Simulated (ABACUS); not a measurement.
## CaC2 under changes of volume

One of the cells (15.974 Å³/atom); the others are scaled copies at fixed shape and fractional positions:

```
CELL_PARAMETERS angstrom
-1.93430 1.93430 3.20211
1.93430 -1.93430 3.20211
1.93430 1.93430 -3.20211
ATOMIC_POSITIONS crystal
Ca 0.00000 0.00000 0.00000
C 0.40211 0.40211 0.00000
C 0.59789 0.59789 0.00000
```

The cell comes from a database or a generator and needn't be the stable form of this composition.

| Property | Result |
| --- | --- |
| Program | ABACUS 3.10.1 |
| Functional | PBE |
| Potentials or basis | PseudoDojo NC SR 0.4.1 PBE standard |
| Cutoff | 1116 eV |
| Density cutoff | 4463 eV |
| Basis | plane waves |
| k mesh | 10 × 10 × 10 |
| Occupations | fermi-dirac, width 0.05 eV |
| Spin | no spin polarisation |

| volume (Å³/atom) | energy over the lowest point (meV/atom) | pressure (GPa) | gap on the mesh (eV) | largest force (eV/Å) |
| --- | --- | --- | --- | --- |
| 15.016 | 24.59 | 7.6 | 1.21 | 2.397 |
| 15.335 | 11.87 | 5.1 | 1.26 | 1.723 |
| 15.655 | 3.82 | 2.9 | 1.30 | 1.090 |
| 15.974 | 0.00 | 0.9 | 1.34 | 0.496 |
| 16.294 | ? | ? | ? | ? |
| 16.613 | 3.57 | -2.6 | 1.41 | 0.588 |
| 16.933 | 10.29 | -4.2 | 1.45 | 1.082 |

**Question.** What does the run at 16.294 Å³/atom give?

**Answer.** Energy over the lowest point 0.03 meV/atom; pressure -1.0 GPa; gap on the mesh 1.38 eV; largest force 0.063 eV/Å.

Worked out: A Birch-Murnaghan fit of order 3 (a polynomial in V^(-2/3)) to the other rows has its minimum at 16.13 Å³/atom with B0 = V·E''(V) = 93 GPa and B' = 3.9 at fixed shape and positions, which overstates the stiffness. It gives 0.04 meV/atom at 16.294 Å³/atom, against the run's 0.03, and -dE/dV = -0.9 GPa, against -1.0. A straight line through the other rows of the gap, of slope 1.96 eV per unit of ln V, gives 1.38 eV, against the run's 1.38.

Energies are extrapolated to zero smearing.

Caveats: forces of over 1 eV/Å show positions far from the minimum, so gaps and moduli don't describe the material at rest (some runs).

A mesh can miss the band edges.

Timing: 7 timed runs behind this (PBE equation of state; inputs of 3 atoms) took 21 to 22 s of wall time each (median 21 s), on 4 MPI ranks of Intel Xeon Platinum 8488C (Sapphire Rapids). Launch command: `OMP_NUM_THREADS=1 mpirun -np 4 abacus > log`. The hosts were shared with other jobs, which can slow a run.
